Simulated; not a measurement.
Convergence of NaTiS$_{2}$

```xyz
4
Lattice="1.7345 1.0014 6.8600 -1.7345 1.0014 6.8600 0.0000 -2.0028 6.8600" Properties=species:S:1:pos:R:3 pbc="T T T"
Na    0.0000    0.0000   10.2900
Ti    0.0000    0.0000    0.0000
S     0.0000    0.0000    5.6389
S     0.0000    0.0000   14.9411
```

Atoms are numbered in the order listed.

The conventional cell has a = 3.469 Å, b = 3.469 Å, c = 20.580 Å, α = 90.00°, β = 90.00°, γ = 120.00°. Na (atom 1) is surrounded by 6 S at 2.98 Å. Ti (atom 2) has 6 S at 2.35 Å as nearest neighbours. S (atom 3) is surrounded by 3 Ti at 2.35 Å.

The geometry is COD entry 1538532, unchecked; take it as a test cell.

Spin polarisation is left out, and whether a magnetic state lies lower isn't shown here.

These are results of DFT, PBE, all-electron LAPW, scalar-relativistic, not measurements.

Sampling and basis: a Γ-centred 11×11×11 k mesh, Fermi–Dirac smearing of 0.08 eV, basis error target 1 meV/atom, no spin polarisation. One setting is then changed at a time.

| k mesh | free energy less the base's (meV/atom) | P (GPa) | force S3 z (eV/Å) | cutoff chosen (eV) |
| --- | --- | --- | --- | --- |
| 11×11×11 (base) | 0.0 | 11.88 | -3.297 | 271 |
| 3×3×3 | 2.3 | 12.18 | -3.279 | 271 |
| 6×6×6 | ? | 11.89 | ? | 271 |
| 8×8×8 | -0.3 | 11.87 | -3.277 | 271 |
| 15×15×15 | 0.3 | 11.90 | -3.295 | 271 |

Q: Give the missing entry: row "6×6×6", column "force S3 z (eV/Å)".

A: -3.236.

Q: What belongs in the row "6×6×6", column "free energy less the base's (meV/atom)"?

A: -2.0.

Run times: 5 timed runs behind this (inputs of 4 atoms) needed 6.5 s to 3.1 min of wall time each (median 42 s), on one thread of Arm Neoverse V1 or Intel Xeon at 2.7 GHz. Launch command of the longest: `dft run input.yaml --threads 1 --pin off --max-ram 4096MiB --backend cpu --events-out ev --progress --plain --runs-dir out`. The hosts were shared, so the times are rough. The program was a development build.
